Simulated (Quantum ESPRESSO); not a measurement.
# LaN (P4/nmm) in Quantum ESPRESSO: notebook, part 2 of 3

Quantum ESPRESSO 7.5. Earlier steps stand in the parts before.

## (3) Phonons, PBEsol

Contents of pw.in:

```
&CONTROL
  calculation = 'scf'
  prefix = 'pwscf'
  outdir = './tmp'
  pseudo_dir = './pseudo'
  tprnfor = .true.
  tstress = .true.
  disk_io = 'low'
/
&SYSTEM
  ibrav = 0
  celldm(1) = 8
  nat = 4
  ntyp = 2
  ecutwfc = 45
  ecutrho = 360
  nbnd = 24
  occupations = 'smearing'
  smearing = 'fd'
  degauss = 0.00367493
/
&ELECTRONS
  conv_thr = 8d-10
  electron_maxstep = 120
  mixing_beta = 0.5
/
ATOMIC_SPECIES
La   138.9055 la_pbesol_v1.uspp.F.UPF
N     14.0070 n_pbesol_v1.2.uspp.F.UPF
CELL_PARAMETERS alat
  1.0531644475940   0.0000000000000   0.0000000000000
  0.0000000000000   1.0531644475940   0.0000000000000
  0.0000000000000   0.0000000000000   0.8872521630302
ATOMIC_POSITIONS crystal
La     0.0000000000    0.5000000000    0.7385100000
La     0.5000000000    0.0000000000    0.2614900000
N      0.0000000000    0.0000000000    0.0000000000
N      0.5000000000    0.5000000000    0.0000000000
K_POINTS automatic
4 4 4 1 1 1
```

Contents of relax.in:

```
&CONTROL
  calculation = 'vc-relax'
  prefix = 'pwscf'
  outdir = './tmp'
  pseudo_dir = './pseudo'
  tprnfor = .true.
  tstress = .true.
  disk_io = 'low'
  nstep = 40
  forc_conv_thr = 0.0001
  etot_conv_thr = 1d-06
/
&SYSTEM
  ibrav = 0
  celldm(1) = 8
  nat = 4
  ntyp = 2
  ecutwfc = 45
  ecutrho = 360
  nbnd = 24
  occupations = 'smearing'
  smearing = 'fd'
  degauss = 0.00367493
/
&ELECTRONS
  conv_thr = 8d-10
  electron_maxstep = 120
  mixing_beta = 0.5
/
&IONS
  ion_dynamics = 'bfgs'
/
&CELL
  cell_dynamics = 'bfgs'
  press = 0
  press_conv_thr = 0.2
/
ATOMIC_SPECIES
La   138.9055 la_pbesol_v1.uspp.F.UPF
N     14.0070 n_pbesol_v1.2.uspp.F.UPF
CELL_PARAMETERS alat
  1.0531644475940   0.0000000000000   0.0000000000000
  0.0000000000000   1.0531644475940   0.0000000000000
  0.0000000000000   0.0000000000000   0.8872521630302
ATOMIC_POSITIONS crystal
La     0.0000000000    0.5000000000    0.7385100000
La     0.5000000000    0.0000000000    0.2614900000
N      0.0000000000    0.0000000000    0.0000000000
N      0.5000000000    0.5000000000    0.0000000000
K_POINTS automatic
4 4 4 1 1 1
```

Contents of gamma.in:

```
&CONTROL
  calculation = 'bands'
  prefix = 'pwscf'
  outdir = './tmp'
  pseudo_dir = './pseudo'
  disk_io = 'low'
  verbosity = 'high'
/
&SYSTEM
  ibrav = 0
  celldm(1) = 8
  nat = 4
  ntyp = 2
  ecutwfc = 45
  ecutrho = 360
  nbnd = 24
  occupations = 'smearing'
  smearing = 'fd'
  degauss = 0.00367493
/
&ELECTRONS
  conv_thr = 1d-08
  electron_maxstep = 120
  mixing_beta = 0.5
  diago_full_acc = .true.
  startingwfc = 'random'
/
ATOMIC_SPECIES
La   138.9055 la_pbesol_v1.uspp.F.UPF
N     14.0070 n_pbesol_v1.2.uspp.F.UPF
CELL_PARAMETERS alat
  1.0389262463454   0.0000000000000   0.0000000000000
  0.0000000000000   1.0389262463454   0.0000000000000
  0.0000000000000   0.0000000000000   0.8546597097941
ATOMIC_POSITIONS crystal
La     0.0000000000    0.5000000000    0.7237013943
La     0.5000000000    0.0000000000    0.2762986057
N      0.0000000000    0.0000000000    0.0000000000
N      0.5000000000    0.5000000000    0.0000000000
K_POINTS crystal
1
0.0 0.0 0.0 1
```

Contents of scf2.in:

```
&CONTROL
  calculation = 'scf'
  prefix = 'pwscf'
  outdir = './tmp'
  pseudo_dir = './pseudo'
  tprnfor = .true.
  tstress = .true.
  disk_io = 'low'
/
&SYSTEM
  ibrav = 0
  celldm(1) = 8
  nat = 4
  ntyp = 2
  ecutwfc = 45
  ecutrho = 360
  nbnd = 24
  occupations = 'fixed'
/
&ELECTRONS
  conv_thr = 1d-13
  electron_maxstep = 120
  mixing_beta = 0.5
  startingpot = 'file'
/
ATOMIC_SPECIES
La   138.9055 la_pbesol_v1.uspp.F.UPF
N     14.0070 n_pbesol_v1.2.uspp.F.UPF
CELL_PARAMETERS alat
  1.0389262463454   0.0000000000000   0.0000000000000
  0.0000000000000   1.0389262463454   0.0000000000000
  0.0000000000000   0.0000000000000   0.8546597097941
ATOMIC_POSITIONS crystal
La     0.0000000000    0.5000000000    0.7237013943
La     0.5000000000    0.0000000000    0.2762986057
N      0.0000000000    0.0000000000    0.0000000000
N      0.5000000000    0.5000000000    0.0000000000
K_POINTS automatic
4 4 4 1 1 1
```

Contents of ph.in:

```
phonons of LaN
&INPUTPH
  prefix = 'pwscf'
  outdir = './tmp'
  tr2_ph = 1d-18
  fildyn = 'dyn'
  niter_ph = 90
  alpha_mix(1) = 0.7
  epsil = True
/
0.0000000000 0.0000000000 0.0000000000
```

Contents of dynmat.in:

```
&INPUT
  fildyn = 'dyn'
  asr = 'crystal'
  lperm = .true.
  filout = 'dynmat.disp'
  fileig = 'dynmat.eig'
/
```

Contents of dynmat_lo.in:

```
&INPUT
  fildyn = 'dyn'
  asr = 'crystal'
  filout = 'dynmat_lo.disp'
  fileig = 'dynmat_lo.eig'
  q(1) = 0
  q(2) = 0
  q(3) = 1
/
```

Potentials or basis: GBRV 1.5 PBEsol.

Started as:

```bash
$ OMP_NUM_THREADS=1 pw.x -in pw.in > pw.out
$ OMP_NUM_THREADS=1 pw.x -in relax.in > relax.out
$ OMP_NUM_THREADS=1 pw.x -in gamma.in > gamma.out
$ OMP_NUM_THREADS=1 pw.x -in scf2.in > scf2.out
$ OMP_NUM_THREADS=1 ph.x -in ph.in > ph.out
$ OMP_NUM_THREADS=1 dynmat.x -in dynmat.in > dynmat.out
$ OMP_NUM_THREADS=1 dynmat.x -in dynmat_lo.in > dynmat_lo.out
```

pw.out:

```text
This program is part of the open-source Quantum ESPRESSO suite
     for quantum simulation of materials; please cite
[... 9 lines left out ...]
     --------------------
     sticks:   dense  smooth     PW     G-vecs:    dense   smooth      PW
     Sum        2025    1005    293                58099    20515    3181

     Using Slab Decomposition

     bravais-lattice index     =            0
     lattice parameter (alat)  =       8.0000  a.u.
     unit-cell volume          =     503.8594 (a.u.)^3
     number of atoms/cell      =            4
     number of atomic types    =            2
     number of electrons       =        32.00
     number of Kohn-Sham states=           24
     kinetic-energy cutoff     =      45.0000  Ry
     charge density cutoff     =     360.0000  Ry
     scf convergence threshold =      8.0E-10
     mixing beta               =       0.5000
     number of iterations used =            8  plain     mixing
     Exchange-correlation= SLA  PW   PSX  PSC
                           (   1   4  10   8   0   0   0)

     celldm(1)=   8.000000  celldm(2)=   0.000000  celldm(3)=   0.000000
     celldm(4)=   0.000000  celldm(5)=   0.000000  celldm(6)=   0.000000

     crystal axes: (cart. coord. in units of alat)
               a(1) = (   1.053164   0.000000   0.000000 )
               a(2) = (   0.000000   1.053164   0.000000 )
               a(3) = (   0.000000   0.000000   0.887252 )

     reciprocal axes: (cart. coord. in units 2 pi/alat)
               b(1) = (  0.949519  0.000000  0.000000 )
               b(2) = (  0.000000  0.949519  0.000000 )
[... 131 lines left out ...]
     iteration #  8     ecut=    45.00 Ry     beta= 0.50
     Davidson diagonalization with overlap
     c_bands:  1 eigenvalues not converged
     ethr =  1.36E-06,  avg # of iterations = 15.8

     negative rho (up, down):  9.547E-02 0.000E+00

     total energy              =    -244.93423914 Ry
     estimated scf accuracy    <       0.00056154 Ry
[... 64 lines left out ...]
     iteration # 16     ecut=    45.00 Ry     beta= 0.50
     Davidson diagonalization with overlap
     ethr =  2.28E-11,  avg # of iterations =  2.3

     negative rho (up, down):  9.572E-02 0.000E+00

     End of self-consistent calculation

          k = 0.1187 0.1187 0.1409 (  2570 PWs)   bands (ev):

   -19.4579 -19.1411  -3.9719  -3.8460  -3.4856  -3.0045  -2.5889  -2.5876
     0.1194   0.9252   9.2351  10.0417  10.4233  10.6927  10.8640  11.6516
    13.9718  14.1611  14.6910  14.8855  15.2196  15.5198  15.5893  15.6330
[... 27 lines left out ...]
   -19.2399 -19.2168  -4.5171  -4.3403  -3.7440  -3.3226  -3.0903  -2.9042
     1.7879   1.8652   9.3669   9.8324  10.1018  10.5593  10.9362  11.4175
    14.5808  14.7603  14.7850  15.2618  15.5280  15.5976  15.6308  15.7180

     the Fermi energy is    12.7623 ev

!    total energy              =    -244.93424908 Ry
     estimated scf accuracy    <          7.7E-11 Ry
     smearing contrib. (-TS)   =      -0.00000000 Ry
     internal energy E=F+TS    =    -244.93424908 Ry

     The total energy is F=E-TS. E is the sum of the following terms:
     one-electron contribution =      -2.22052190 Ry
     hartree contribution      =      20.83875559 Ry
     xc contribution           =    -108.63109843 Ry
     ewald contribution        =    -154.92138435 Ry

     convergence has been achieved in  16 iterations

     negative rho (up, down):  9.572E-02 0.000E+00

     Forces acting on atoms (cartesian axes, Ry/au):

     atom    1 type  1   force =     0.00000000    0.00000000    0.00570203
     atom    2 type  1   force =     0.00000000    0.00000000   -0.00570203
     atom    3 type  2   force =     0.00000000    0.00000000    0.00000000
     atom    4 type  2   force =     0.00000000    0.00000000    0.00000000

     Total force =     0.008064     Total SCF correction =     0.000007

     Computing stress (Cartesian axis) and pressure

     negative rho (up, down):  9.572E-02 0.000E+00
          total   stress  (Ry/bohr**3)                   (kbar)     P=      -37.85
  -0.00027682   0.00000000   0.00000000          -40.72        0.00        0.00
   0.00000000  -0.00027682   0.00000000            0.00      -40.72        0.00
   0.00000000   0.00000000  -0.00021817            0.00        0.00      -32.09

=------------------------------------------------------------------------------=
   JOB DONE.
=------------------------------------------------------------------------------=
```

relax.out:

```text
This program is part of the open-source Quantum ESPRESSO suite
     for quantum simulation of materials; please cite
[... 9 lines left out ...]
     --------------------
     sticks:   dense  smooth     PW     G-vecs:    dense   smooth      PW
     Sum        2025    1005    293                58099    20515    3181
[... 348 lines left out ...]
   0.00000066   0.00000000   0.00000000            0.10        0.00        0.00
   0.00000000   0.00000066   0.00000000            0.00        0.10        0.00
   0.00000000   0.00000000   0.00000172            0.00        0.00        0.25

=------------------------------------------------------------------------------=
   JOB DONE.
=------------------------------------------------------------------------------=
```

Run time: 14 min. Hardware: 1 thread of Intel Xeon Platinum 8375C at 2.90GHz (Ice Lake), shared host; peak memory 0.61 GiB.

Results:

| Item | Value |
| --- | --- |
| Free energy | -3332.5471 eV |
| Relaxed volume | 17.50 Å³/atom |
| Relaxed cell | a = 4.398 Å, b = 4.398 Å, c = 3.618 Å, α = 90.00°, β = 90.00°, γ = 90.00° |
| Space group after relaxing (to 0.05 Å) | P4/nmm (No. 129) |
| Pressure after relaxing | 0.0 GPa |
| Electronic dielectric tensor (diagonal) | 11.24, 11.24, 7.84 |
| Born charges (mean of the diagonal) | La +4.09; N -4.16 e |
| Highest phonon frequency at Γ, LO-TO splitting left out | 423 cm⁻¹ |
| Static dielectric tensor (diagonal) | 45.06, 45.06, 15.04 |

The path:
| step | energy change (eV) | largest force (eV/Å) | pressure (GPa) | volume (Å³) |
| --- | --- | --- | --- | --- |
| 1 | 0.0000 | 0.1466 | -3.78 | 74.66 |
| 2 | -0.0242 | 0.1158 | -1.52 | 73.23 |
| 3 | -0.0306 | 0.2436 | -0.13 | 72.23 |
| 4 | -0.0343 | 0.2441 | 0.28 | 71.71 |
| 5 | -0.0392 | 0.1971 | 0.50 | 71.12 |
| 6 | -0.0445 | 0.0979 | 0.51 | 70.44 |
| 7 | -0.0471 | 0.0147 | 0.26 | 69.92 |
| 8 | -0.0476 | 0.0326 | 0.06 | 69.94 |
| 9 | -0.0479 | 0.0265 | -0.10 | 70.01 |
| 10 | -0.0480 | 0.0115 | -0.07 | 70.01 |
| 11 | -0.0480 | 0.0009 | -0.01 | 69.99 |

Final structure:
```xyz
4
Lattice="4.3982 0.0000 0.0000 0.0000 4.3982 0.0000 0.0000 0.0000 3.6181" Properties=species:S:1:pos:R:3 pbc="T T T"
La    0.0000    2.1991    2.6184
La    2.1991    0.0000    0.9997
N     0.0000    0.0000    0.0000
N     2.1991    2.1991    0.0000
```

Levels at points of the mesh, in eV from the valence-band top:
```tsv
k point	band 14	band 15	band 16	band 17	band 18	band 19
(0.12, 0.12, 0.12)	-0.95	-0.77	0.00	2.15	2.87	3.00
```

Phonon frequencies in cm⁻¹ (negative: imaginary):
| q point | frequencies |
| --- | --- |
| (0.000, 0.000, 0.000) | -3 -2 -2 156 156 158 218 275 275 339 423 423 |

Electronic dielectric tensor:
```
11.24  0.00  0.00
 0.00 11.24  0.00
 0.00  0.00  7.84
```

Born effective charge tensors (e):
atom 1, La
```
4.76 0.00 0.00
0.00 4.76 0.00
0.00 0.00 2.75
```
atom 2, La
```
4.76 0.00 0.00
0.00 4.76 0.00
0.00 0.00 2.75
```
atom 3, N
```
-4.88  0.00  0.00
 0.00 -4.88  0.00
 0.00  0.00 -2.72
```
atom 4, N
```
-4.88  0.00  0.00
 0.00 -4.88  0.00
 0.00  0.00 -2.72
```

Optical modes at Γ, degenerate ones joined, polar ones without the macroscopic field:
```
cm⁻¹  components  symmetry  active in  IR intensity, summed ((D/Å)²/amu)
 156           2        Eg      Raman                               0.00
 158           1       A1g      Raman                               0.00
 218           1       B1g      Raman                               0.00
 275           2        Eu         IR                             168.31
 339           1       A2u         IR                              27.08
 423           2        Eg      Raman                               0.00
```

Zone-centre frequencies without and with the macroscopic field along z (cm⁻¹):
|  | optical modes in rising order |
| --- | --- |
| without | 156 156 158 218 275 275 339 423 423 |
| with the field | 156 156 158 218 275 275 423 423 469 |

Static dielectric tensor, electrons and zone-centre modes:
```
45.06  0.00  0.00
 0.00 45.06  0.00
 0.00  0.00 15.04
```

Caveat: the mesh is thin for the dielectric tensor, Born charges and intensities, which usually come out too large; the Born charges break their sum rule by 0.14 e, a sign of too thin a mesh. The run has no spin-orbit coupling, so splittings on La are missing.

[end of part 2 of 3]
